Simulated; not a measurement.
Runs of the program on Ge. The structure is cubic, space group Fd-3m (No. 227). Conventional cell: a = 5.658 Å, b = 5.658 Å, c = 5.658 Å, α = 90.00°, β = 90.00°, γ = 90.00°. Ge (site symmetry -43m) is surrounded by 4 Ge at 2.45 Å.

| task | level | cell | cutoff (eV) | basis error allowed | gap on the mesh (eV) | pressure (GPa) |
| --- | --- | --- | --- | --- | --- | --- |
| band structure | r2SCAN | as given | 316 | 0.001 eV/atom | 0.45 | 0.7 |
| band structure | PBEsol | as given | 317 | 0.001 eV/atom | - | 0.6 |
| single point | PBEsol | atoms moved at random, drawn with an rms of 0.05 Å | 336 | 0.001 eV/atom | none | 0.8 |
| single point | PBEsol | as given | 317 | 0.001 eV/atom | none | 0.6 |
| band structure | LDA | as given | 317 | 0.001 eV/atom | - | (a) |

Alike in all rows: potentials or basis all-electron LAPW, scalar-relativistic; no spin polarisation; k mesh 8 × 8 × 8; smearing fermi-dirac 0.05 eV.

Q: Estimate the missing entries.

A: (a) -1.3.

Caveats: this crystal is a semiconductor, whose small gap the functional closes, so the metal is an error of the method (some runs).

A k mesh can miss the band edges, and the runs leave out spin-orbit coupling on Ge.

A gap of «none» marks a metal or a gap under the smearing width.

Runs at the PBE level aren't shown here.

Wall times with 2 atoms in the input: LDA band structure, 13 s; PBEsol band structure, 13 s; r2SCAN band structure, 16 s; PBEsol single point (2 runs), 8.9 to 81 s each. They ran on one thread of AMD EPYC 7R43 (Zen 3) or Arm Neoverse V1. This isn't a like-for-like benchmark. The hosts were shared, so the times are rough. The program was a development build.
